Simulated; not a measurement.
# How much do the gradients of Bi3ClO4 depend on the method?

Cell: a computed structure from the Materials Project (it need not be an observed phase).

```cif
data_Bi3ClO4
_symmetry_space_group_name_H-M 'C2/c'
_symmetry_Int_Tables_number 15
_cell_length_a 19.6056
_cell_length_b 5.7981
_cell_length_c 5.7923
_cell_angle_alpha 90.000
_cell_angle_beta 106.766
_cell_angle_gamma 90.000
loop_
_atom_site_label
_atom_site_type_symbol
_atom_site_symmetry_multiplicity
_atom_site_Wyckoff_symbol
_atom_site_fract_x
_atom_site_fract_y
_atom_site_fract_z
Bi1 Bi 8 f 0.6447 0.2967 0.4386
Bi5 Bi 4 e 0.5000 0.2048 0.7500
Cl Cl 4 d 0.2500 0.2500 0.5000
O9 O 8 f 0.4337 0.0663 0.0071
O13 O 8 f 0.9101 0.9588 0.3975
```

One atom of each set is listed; the run and its k-mesh use a cell of 16 atoms with edges of 10.22, 10.22, 5.79 Å.

First run. Method: Kohn–Sham DFT, PBE, plane waves and PAW, scalar-relativistic, 420 eV cutoff, Γ-centred 4×4×4 k-points, Fermi–Dirac smearing 0.02 eV.

```json
{"site": "Bi1", "V_zz (10²¹ V/m²)": "-40.9", "η": "0.73"}
{"site": "Bi5", "V_zz (10²¹ V/m²)": "-18.61", "η": "0.39"}
{"site": "Cl", "V_zz (10²¹ V/m²)": "3.30", "η": "0.95"}
{"site": "O9", "V_zz (10²¹ V/m²)": "-6.67", "η": "0.88"}
{"site": "O13", "V_zz (10²¹ V/m²)": "-7.14", "η": "0.94"}
```

Second run. The same atoms and settings, except that the functional is r2SCAN and the cutoff is 500 eV.

Question: What does the second run give?

Answer: 

```json
{"site": "Bi1", "V_zz": "-44.7", "η": "0.69", "change of V_zz": "-3.73"}
{"site": "Bi5", "V_zz": "-20.7", "η": "0.35", "change of V_zz": "-2.14"}
{"site": "Cl", "V_zz": "2.96", "η": "0.87", "change of V_zz": "-0.34"}
{"site": "O9", "V_zz": "-6.61", "η": "0.90", "change of V_zz": "+0.06"}
{"site": "O13", "V_zz": "-7.40", "η": "0.95", "change of V_zz": "-0.26"}
```

The largest change of V_zz is on Bi1, from -40.9 to -44.7. In per cent, |V_zz| changes by +9 to +11 on Bi, -10 on Cl, -1 to +4 on O (all sites that start above 0.5).

Spin–orbit coupling is left out, which by the program's warning shifts gradients at and beside heavy atoms such as Bi by some per cent, and by up to a factor of two.
For the second run: The largest force is 0.8 eV/Å, so the atoms aren't at the calculated equilibrium and relaxing them would move these values.

Run times: of two timed runs behind this (inputs of 16 atoms), the shorter took 32 s of wall time and the longer 74 s, on one thread of Intel Xeon 6975P-C (Granite Rapids). Launch command: `dft run input.yaml --threads 1 --pin off --max-ram 2560MiB --backend cpu --events-out ev --progress --plain --runs-dir out`. The hosts were shared with other jobs. The program was a development build.
